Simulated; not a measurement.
# LiCuO2 (C2/m): one cell, many starting occupations (series 2)

Task: map the metastable states of LiCuO2 (C2/m) by varying the start. Cell and atoms stay fixed.

Method: DFT r²SCAN+U (U = 3 eV, J = 0.7 eV on Cu d), plane waves, PAW.

### 1 The structure to begin with

The structure is monoclinic, space group C2/m (No. 12). The conventional cell has a = 5.706 Å, b = 2.697 Å, c = 5.512 Å, α = 90.00°, β = 119.43°, γ = 90.00°. Cu (site symmetry 2/m) is surrounded by 4 O at 1.83 Å. Around Li (site symmetry 2/m) lie 6 O at 2.11 to 2.12 Å. Around O (site symmetry m) lie 2 Cu at 1.83 Å and 3 Li at 2.11 to 2.12 Å.

Structure file:

```
Cu Li O
1.0
     2.85291   -1.34857    0.00000
     2.85291    1.34857    0.00000
    -2.70862    0.00000    4.80049
Cu Li O
1 1 2
Direct
  0.00000 0.00000 0.00000
  0.00000 0.00000 0.50000
  0.42472 0.42472 0.74786
  0.57528 0.57528 0.25214
```

Magnetic order typed: ferromagnetic.

The runs: random orbitals: single harmonics, second filling; random orbitals: fully mixed, first filling; random orbitals: single harmonics, first filling; random orbitals: fully mixed, one electron more; random orbitals: drawn by pairs, first filling.

An earlier series on this cell reached its lowest free state from «random orbitals: drawn by pairs, first filling», perhaps among other starts (it ended without moments).

### 2 Random orbitals: single harmonics, second filling

File input.yaml:

```yaml
crystal:
  lattice:
    - [2.85290778, -1.34857274, 0.0]
    - [2.85290778, 1.34857274, 0.0]
    - [-2.70862248, 0.0, 4.80049446]
  atoms:
    - { symbol: Cu, position: [0.0, 0.0, 0.0], spin: 0.3 }
    - { symbol: Li, position: [0.0, 0.0, 0.5] }
    - { symbol: O, position: [0.42472295, 0.42472295, 0.7478558] }
    - { symbol: O, position: [0.57527705, 0.57527705, 0.2521442] }
basis:
  ecutwfc: 500
  ecutrho_ratio: 4
kpoints:
  mp_grid: { grid: [8, 8, 4] }
hamiltonian:
  xc: r2scan
  hubbard:
    sites:
      - { site: 0, l: d, u: 3.0, j: 0.7, starting_ns: [{ spin: up, occupation_matrix: s0up }, { spin: down, occupation_matrix: s0down }] }
    occupation_matrices:
      s0up:
        matrix:
          - [0.97, 0.0, 0.0, 0.0, 0.0]
          - [0.0, 0.97, 0.0, 0.0, 0.0]
          - [0.0, 0.0, 0.97, 0.0, 0.0]
          - [0.0, 0.0, 0.0, 0.97, 0.0]
          - [0.0, 0.0, 0.0, 0.0, 0.02]
      s0down:
        matrix:
          - [0.97, 0.0, 0.0, 0.0, 0.0]
          - [0.0, 0.97, 0.0, 0.0, 0.0]
          - [0.0, 0.0, 0.02, 0.0, 0.0]
          - [0.0, 0.0, 0.0, 0.97, 0.0]
          - [0.0, 0.0, 0.0, 0.0, 0.97]
    ns_hold: { iters: 12 }
scf:
  occupations: { method: gaussian, width: 0.05 }
  lower_state_search: "off"
  max_iter: 150
output:
  forces: true
  stress: true
  eigenvalues: true
  populations: true
  hubbard: { sites: [{ site: 0, l: d }] }
magnetization:
  spin_polarized: true
```

The typed matrices put 0.97 on the chosen orbitals and 0.02 on the others, and are held for 12 cycles.

Command:

```console
$ dft run input.yaml --threads 4 --pin off --max-ram 6144MiB --backend cpu --events-out ev --progress --plain --runs-dir out
```

The program printed, shortened:

```text
Warning: RAYON_NUM_THREADS=4 ignored (pool sized by the plan → 4); use --threads N
Cu: projections on atomic orbitals take those of the free atom [Ne] 3s2 3p6 3d10 4s1, of charge +0.00 (hamiltonian.pseudopotentials.projection_atoms); the dataset's partial waves leave at most 2.0e-6 of an orbital's norm unspanned inside its sphere
Li: projections on atomic orbitals take those of the free atom 1s2 2s1, of charge +0.00 (hamiltonian.pseudopotentials.projection_atoms); the dataset's partial waves leave at most 8.9e-11 of an orbital's norm unspanned inside its sphere
O: projections on atomic orbitals take those of the free atom [He] 2s2 2p4, of charge +0.00 (hamiltonian.pseudopotentials.projection_atoms); the dataset's partial waves leave at most 1.9e-8 of an orbital's norm unspanned inside its sphere
[...]
Pseudopotentials: kind: paw
Pseudopotential: Cu, paw, valence charge 19, recommended cutoff 500 eV (meta_gga), Cu.paw
Pseudopotential: Li, paw, valence charge 3, recommended cutoff 500 eV (meta_gga), Li.paw
Pseudopotential: O, paw, valence charge 6, recommended cutoff 500 eV (meta_gga), O.paw
Functional definition: r2SCAN
[...]
Crystal: 4 atoms, lattice volume = 36.938 Å³
Basis set: ecut = 500 eV, 927 PW (Γ), exchange–correlation on 96×96×180 points (64 copies of the dense FFT grid, shifted against one another)
Bands: 22, of which v1, the nominal top of the filled ones, is band 17 counted from 1 (16 counted from 0)
Symmetry: 4 space group operations
Space group: C2/m (ITA 12), of the structure as read, at distance tolerance 3.3e-5 Å
Magnetic group: BNS 12.58 (UNI 65), of the structure as read, at distance tolerance 3.3e-5 Å
k-points: 78 of 256
[...]
Starting moments: Σ|m| = 0.3 μB on 1 of 4 sites
[...]
WARN: the starting moments were not kept: the SCF closed with an absolute magnetisation of 9.5e-7 μB, where they sum to 0.3 μB in size (1 site). That is at most 0.1 of that sum. Measured as dr2_m measures the in/out step, that magnetisation stands 7.5e-13 eV from none, at or under the [...]
WARN: hamiltonian.hubbard: on 1 of 2 specified blocks the occupation matrix of this SCF's result fails the test of the specified filling. At site 0 ↑ (sites count from 0 in the list of atoms of the cell that this SCF solves) the least filled combination of the orbitals specified full has [...]
  site 0 (l=d) ↑: largest change of an orbital's occupation 0.9643; electrons 3.9000 specified, 4.5967 found; spectral distance 0.6132
  site 0 (l=d) ↓: largest change of an orbital's occupation 0.6372; electrons 3.9000 specified, 4.5967 found; spectral distance 0.6132
--- Forces (eV/Å), atoms counted from 1 ---
  atom   1  Cu    -0.00000000    -0.00000000     0.00000000
  atom   2  Li    -0.00000000     0.00000000     0.00000000
  atom   3  O     -0.00699216    -0.00000000    -0.02277170
  atom   4  O      0.00699216     0.00000000     0.02277170
[...]
--- Stress (GPa, compression-positive) ---
        0.250225       0.000000      -0.156255
        0.000000       0.566777      -0.000000
       -0.156261      -0.000000       0.942017
  P = ⅓ Tr σ = 0.5863 GPa (5.863 kbar)
--- Band table (eV; the first three rows and the last of 156) ---
[... band rows left out ...]
[...]
Occupation matrices written to <dir>
--- Löwdin populations: 4 sites ---
  site symbol       q [e]    m [muB]
     0     Cu     17.7386    -0.0000
     1     Li      2.2722     0.0000
     2      O      6.8972     0.0000
     3      O      6.8972     0.0000
  spilling = 0.005726 (of n_electrons = 34.000000)
--- Occupation matrices: 1 shell (run DFT+U table (all-electron-ortho-atomic); ε = 1.83e-4) ---
  Cu0 d_3D: site group C2h (2/m)
  Cu0 d_3D up     Tr n = 4.5967  λ = 0.631 0.977 0.995 0.996 0.997  [yz 0.95 Bg(1.00) | x2-y2 0.77 Ag(1.00) | z2 0.86 Ag(1.00) | xy 0.95 Bg(1.00) | xz 0.90 Ag(1.00)]
  Cu0 d_3D dn     Tr n = 4.5967  λ = 0.631 0.977 0.995 0.996 0.997  [yz 0.95 Bg(1.00) | x2-y2 0.77 Ag(1.00) | z2 0.86 Ag(1.00) | xy 0.95 Bg(1.00) | xz 0.90 Ag(1.00)]
  specified occupation → Cu0 d_3D up: matrix, ‖Δ‖_F = 1.0187, Tr Δ = -0.6967, displaced = 0.6748, d_λ = 0.6132; orbital distance = 1.3818
  specified occupation → Cu0 d_3D dn: matrix, ‖Δ‖_F = 0.6383, Tr Δ = -0.6967, displaced = 0.3483, d_λ = 0.6132; orbital distance = 0.3011
  Tr n, λ and their labels are of the run-group-symmetrised matrices; stabiliser: 8 of 8 elements of G0×{1,Θ} (closed), max defect 4.7e-7 at τ = 3.9e-5
```

It took 14 s on 4 threads of Arm Neoverse V2, shared host; peak memory 0.61 GiB.

It ends with a gap on the mesh of 0.87 eV, pressure 0.6 GPa, no moment over 0.05 μB in any sphere, largest force component 0.02 eV/Å, 4 symmetry operations imposed. The program reports that the typed filling wasn't kept.

How the shells are filled (orbitals counted by the eigenvalues of the occupation matrices):

```csv
shell,channel,electrons,over 0.8,0.2 to 0.8,under 0.2
Cu 3d (atom 1),up,4.60,4,1,0
Cu 3d (atom 1),down,4.60,4,1,0
```

### 3 Random orbitals: fully mixed, first filling

Changes to input.yaml since step 2:

```diff
@@ -6,3 +6,3 @@
   atoms:
-    - { symbol: Cu, position: [0.0, 0.0, 0.0], spin: 0.3 }
+    - { symbol: Cu, position: [0.0, 0.0, 0.0], spin: 2.0 }
     - { symbol: Li, position: [0.0, 0.0, 0.5] }
@@ -27,11 +27,11 @@
           - [0.0, 0.0, 0.0, 0.97, 0.0]
-          - [0.0, 0.0, 0.0, 0.0, 0.02]
+          - [0.0, 0.0, 0.0, 0.0, 0.97]
       s0down:
         matrix:
-          - [0.97, 0.0, 0.0, 0.0, 0.0]
-          - [0.0, 0.97, 0.0, 0.0, 0.0]
-          - [0.0, 0.0, 0.02, 0.0, 0.0]
-          - [0.0, 0.0, 0.0, 0.97, 0.0]
-          - [0.0, 0.0, 0.0, 0.0, 0.97]
-    ns_hold: { iters: 12 }
+          - [0.18402, -0.17682, 0.21745, 0.21316, -0.07023]
+          - [-0.17682, 0.68623, -0.22403, 0.21175, 0.25053]
+          - [0.21745, -0.22403, 0.6045, 0.12426, 0.31736]
+          - [0.21316, 0.21175, 0.12426, 0.80222, -0.15975]
+          - [-0.07023, 0.25053, 0.31736, -0.15975, 0.67302]
+    ns_hold: until_converged
 scf:
```

The typed matrices put 0.97 on the chosen orbitals and 0.02 on the others, and are held until the SCF converges, then released.

Command:

```console
$ dft run input.yaml --threads 4 --pin off --max-ram 6144MiB --backend cpu --events-out ev --progress --plain --runs-dir out
```

The program printed, shortened:

```text
Warning: crystal.symmetry: narrowed to the stabiliser of the occupation matrices — unitary ops 4 → 2; lowered by the specified shell (site 0, l: d); largest admitted image defect 4.4e-16, smallest excluded 5.0e-1 — at a splitting's scale: the group the occupation matrices' own texture admits
Warning: RAYON_NUM_THREADS=4 ignored (pool sized by the plan → 4); use --threads N
Cu: projections on atomic orbitals take those of the free atom [Ne] 3s2 3p6 3d10 4s1, of charge +0.00 (hamiltonian.pseudopotentials.projection_atoms); the dataset's partial waves leave at most 2.0e-6 of an orbital's norm unspanned inside its sphere
Li: projections on atomic orbitals take those of the free atom 1s2 2s1, of charge +0.00 (hamiltonian.pseudopotentials.projection_atoms); the dataset's partial waves leave at most 8.9e-11 of an orbital's norm unspanned inside its sphere
O: projections on atomic orbitals take those of the free atom [He] 2s2 2p4, of charge +0.00 (hamiltonian.pseudopotentials.projection_atoms); the dataset's partial waves leave at most 1.9e-8 of an orbital's norm unspanned inside its sphere
[...]
Pseudopotentials: kind: paw
[...]
WARN: the starting moments were not kept: the SCF closed with an absolute magnetisation of 3.1e-6 μB, where they sum to 2 μB in size (1 site). That is at most 0.1 of that sum. Measured as dr2_m measures the in/out step, that magnetisation stands 6.5e-12 eV from none, at or under the [...]
        0.000002       0.566771       0.000000
       -0.156254       0.000005       0.942012
  P = ⅓ Tr σ = 0.5863 GPa (5.863 kbar)
--- Band table (eV; the first three rows and the last of 264) ---
[... band rows left out ...]
[...]
Occupation matrices written to <dir>
--- Löwdin populations: 4 sites ---
  site symbol       q [e]    m [muB]
     0     Cu     17.7386    -0.0000
     1     Li      2.2722    -0.0000
     2      O      6.8972     0.0000
     3      O      6.8972     0.0000
  spilling = 0.005726 (of n_electrons = 34.000000)
--- Occupation matrices: 1 shell (run DFT+U table (all-electron-ortho-atomic); ε = 3.60e-4) ---
  Cu0 d_3D: site group C2h (2/m)
  Cu0 d_3D up     Tr n = 4.5967  λ = 0.631 0.977 0.995 0.996 0.997  [yz 0.95 Bg(1.00) | x2-y2 0.77 Ag(1.00) | z2 0.86 Ag(1.00) | xy 0.95 Bg(1.00) | xz 0.90 Ag(1.00)]
  Cu0 d_3D dn     Tr n = 4.5967  λ = 0.631 0.977 0.995 0.996 0.997  [yz 0.95 Bg(1.00) | x2-y2 0.77 Ag(1.00) | z2 0.86 Ag(1.00) | xy 0.95 Bg(1.00) | xz 0.90 Ag(1.00)]
  specified occupation → Cu0 d_3D up: matrix, ‖Δ‖_F = 0.3416, Tr Δ = +0.2533, displaced = 0.2119, d_λ = 0.3416; orbital distance = 0.0000
  specified occupation → Cu0 d_3D dn: matrix, ‖Δ‖_F = 1.3532, Tr Δ = -1.6467, displaced = 1.0946, d_λ = 1.1362; orbital distance = 1.5345
  Tr n, λ and their labels are of the run-group-symmetrised matrices; stabiliser: 8 of 8 elements of G0×{1,Θ} (closed), max defect 6.6e-6 at τ = 7.6e-5
```

Run time: 31 s. Hardware: 4 threads of Arm Neoverse V2, shared host; peak memory 0.71 GiB.

Result: a gap on the mesh of 0.87 eV, pressure 0.6 GPa, no moment over 0.05 μB in any sphere, largest force component 0.02 eV/Å, 2 symmetry operations imposed. The program reports that the typed filling wasn't kept.

How the shells are filled (orbitals counted by the eigenvalues of the occupation matrices):

| shell | channel | electrons | over 0.8 | 0.2 to 0.8 | under 0.2 |
| --- | --- | --- | --- | --- | --- |
| Cu 3d (atom 1) | up | 4.60 | 4 | 1 | 0 |
| Cu 3d (atom 1) | down | 4.60 | 4 | 1 | 0 |

(Part 1 of 2 ends here.)
